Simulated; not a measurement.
# LiAg: the change of pressure with volume per atom

Results calculated with an electronic-structure code, not measured. Periodic Kohn-Sham DFT of a crystal at fixed atoms; pressure and stress are positive in compression; the energy is the free energy less that of spherical unpolarised free atoms; site moments are those in the method's own spheres, positive along +z.

Cell of the first row (space group Pm-3m, No. 221):
```
cell vectors (Å)
   3.1033     0.0000     0.0000
   0.0000     3.1033     0.0000
   0.0000     0.0000     3.1033
atoms (fractions of the cell vectors)
Li  0.00000  0.00000  0.00000
Ag  0.50000  0.50000  0.50000
```

Settings of every row: method all-electron PAW; functional LDA; relativity scalar; k mesh 13x13x13; filling fermi-dirac; smearing width 0.05 eV; nucleus gaussian.

Atom start moment: 0 on all atoms.

```
row  volume per atom (Å³)  pressure (GPa)
  1                14.944          -2.763
  2                15.261          -3.673
  3                15.579          -4.469
  4                15.738          -4.828
  5                15.897          -5.165
  6                16.056               ?
  7                16.215           -5.77
  8                16.533            -6.3
  9                16.851          -6.761
```

Question: what pressure should row 6 give?

Worked fit of pressure. Take u = (V_r/V)^(2/3) − 1 with V_r = 15.817 Å³ an atom, which is twice the finite (Eulerian) strain; such expansions in the strain, on which the Birch-Murnaghan equation of state is built, carry the rest volume and the bulk modulus. The shown rows have u = 0.03858, 0.02414, 0.01016, 0.00334, -0.00336, -0.01643, -0.02908, -0.04134. Least squares give pressure = −4.9981 + 50.097 × u + 192.04 × u² + 287 × u³ GPa; a parabola predicts inner rows, each left out in turn, worse (root mean square 0.0045 against 0.00077 GPa). The rows lie off it by 0.000, 0.000, 0.000, 0.001, -0.001, 0.001, 0.000, 0.000. The withheld row has u = -0.00995, so the fit gives −4.9981 + 50.097 × (-0.00995) + 192.04 × (-0.00995)² + 287 × (-0.00995)³ = -5.478 GPa.

The calculation gave -5.476 GPa. The fit lies 0.002 GPa (0.05 % of the column's range) below it; its largest miss of a shown row is 0.001 GPa.

Timing: 9 timed runs behind this (inputs of 2 atoms) took 4 to 8.1 s of wall time each (median 5.2 s), on one thread of Arm Neoverse V2. Launch command: `dft run input.yaml --threads 1 --pin off --max-ram 3072MiB --backend cpu --events-out ev --progress --plain --runs-dir out`. The hosts were shared, and the program was a development build.
